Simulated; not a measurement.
The system is SiO2.

```
Si O
1.0
     4.91497    0.00000    0.00000
    -2.45748    4.25649    0.00000
     0.00000    0.00000    5.43130
Si O
3 6
Cartesian
  2.3047 0.0000 1.8104
  -1.1523 1.9959 3.6209
  1.3051 2.2606 0.0000
  2.7648 2.4969 4.7892
  3.2374 0.6137 2.9788
  1.3702 1.1459 1.1683
  -1.0873 3.1105 2.4525
  0.7800 3.6428 0.6421
  0.3073 1.7596 4.2630
```

The cell comes from a database or a generator and needn't be the stable form of this composition.

- Program: an electronic-structure code
- Task: single point
- Functional: PBE
- Potentials or basis: built-in PAW
- Cutoff: 420 eV (not typed: the program's choice for these potentials)
- k mesh: 6 × 6 × 5
- Occupations: fermi-dirac, width 0.05 eV
- Spin: no spin polarisation

On this cell: pressure 5.5 GPa; largest force 0.285 eV/Å; band gap on the k mesh 5.95 eV, indirect (least direct gap 6.25 eV).

The same run follows on a disturbed copy (atoms moved at random, drawn with an rms of 0.05 Å):

```
CELL_PARAMETERS angstrom
4.91497 0.00000 0.00000
-2.45748 4.25649 0.00000
0.00000 0.00000 5.43130
ATOMIC_POSITIONS crystal
Si 0.47258 0.00540 0.33255
Si 0.99837 0.47103 0.66430
Si 0.52779 0.53689 0.00276
O 0.85753 0.60656 0.88538
O 0.73066 0.14649 0.54703
O 0.40259 0.26428 0.21508
O 0.14973 0.72301 0.44494
O 0.58375 0.85276 0.12073
O 0.26534 0.40471 0.78643
```

Problem. What changes?

Solution. The energy moves by +14.6 meV/atom; pressure 4.9 GPa; largest force 1.970 eV/Å; band gap on the k mesh 5.83 eV, indirect (least direct gap 6.13 eV).

Forces in eV/Å, atoms in the order of the input:
```
Si  -0.552 -0.421 -0.157
Si   0.038  0.499  1.509
Si   0.435 -1.521 -0.423
O    1.429 -0.579 -1.225
O    0.182 -0.094  0.469
O   -0.047  0.393 -0.114
O   -0.425  0.182  0.053
O   -0.240  1.410  0.229
O   -0.820  0.131 -0.342
```

Stress tensor (GPa, compression positive):
```
3.77 0.53 0.80
0.53 7.02 0.80
0.80 0.80 4.03
```

Caveats: odd divisions of the mesh miss points on the zone boundary, where band edges often lie, so the gap on the mesh can be too wide.

A k mesh can miss the band edges.

Of two timed runs behind this (PBE single point; inputs of 9 atoms), the shorter needed 2.4 s of wall time and the longer 8 s, on 4 threads of Arm Neoverse V1. Launch command: `dft run input.yaml --threads 4 --pin off --max-ram 11264MiB --backend cpu --events-out ev --progress --plain --runs-dir out`. The hosts were shared with other jobs. The program was a development build.
